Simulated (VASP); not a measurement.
Crystal: TiCo3.

```
Co Ti
1.0
     3.57100    0.00000    0.00000
     0.00000    3.57100    0.00000
     0.00000    0.00000    3.57100
Co Ti
3 1
Cartesian
  1.7855 1.7855 0.0000
  1.7855 0.0000 1.7855
  0.0000 1.7855 1.7855
  0.0000 0.0000 0.0000
```

| Quantity | Value |
| --- | --- |
| Program | VASP 6.6.1 |
| Task | relaxation of cell and atoms |
| Functional | PBE |
| Potentials or basis | VASP PAW PBE potentials, release 64 (Co, Ti_sv) |
| Cutoff | 600 eV |
| k mesh | 6 × 6 × 6 |
| Occupations | fermi-dirac, width 0.05 eV |
| Spin | collinear spin, antiferromagnetic start |
| Starting moments | [2.0, -2.0, 2.0, -1.0] μB |
| Hubbard terms | Co d U = 5 eV, Ti d U = 5 eV |

At the start: pressure 31.8 GPa; volume 11.38 Å³/atom.

How do energy, volume and symmetry change on relaxing?

Over 9 steps the energy falls by 264.6 meV/atom and the volume is 14.29 Å³/atom (+25.5 %); space group P4/mmm (No. 123, to 0.05 Å); moment 0.36 μB per cell.

Step by step:
| step | energy change (eV) | largest force (eV/Å) | pressure (GPa) | volume (Å³) |
| --- | --- | --- | --- | --- |
| 1 | 0.0000 | 0.0000 | 31.83 | 45.54 |
| 2 | -0.9284 | 0.0000 | -5.61 | 62.11 |
| 3 | -1.0042 | 0.0000 | 0.10 | 57.47 |
| 4 | -1.0046 | 0.0000 | -0.34 | 57.83 |
| 5 | -1.0303 | 0.0000 | -0.50 | 57.73 |
| 6 | -1.0583 | 0.0000 | -0.29 | 57.43 |
| 7 | -1.0584 | 0.0000 | -0.26 | 57.40 |
| 8 | -1.0584 | 0.0000 | -0.24 | 57.41 |
| 9 | -1.0585 | 0.0000 | 0.05 | 57.17 |

Final structure:
```
CELL_PARAMETERS angstrom
3.73059 0.00000 0.00000
0.00000 4.10791 0.00000
0.00000 0.00000 3.73059
ATOMIC_POSITIONS crystal
Co 0.50000 0.50000 0.00000
Co 0.50000 0.00000 0.50000
Co 0.00000 0.50000 0.50000
Ti 0.00000 0.00000 0.00000
```

Caveat: the electronic state changed during the relaxation; the volume moved by over 15 % at a fixed basis, so the end points are rough; the U is typed as a test and isn't derived for this compound.

The PBE+U cell relaxation behind this (4 atoms in its input) took 10 min on one MPI rank of AMD EPYC 9R45 (Zen 5). Command: `mpirun -np 1 vasp_std > vasp.out`. The host was shared, so the time is rough.
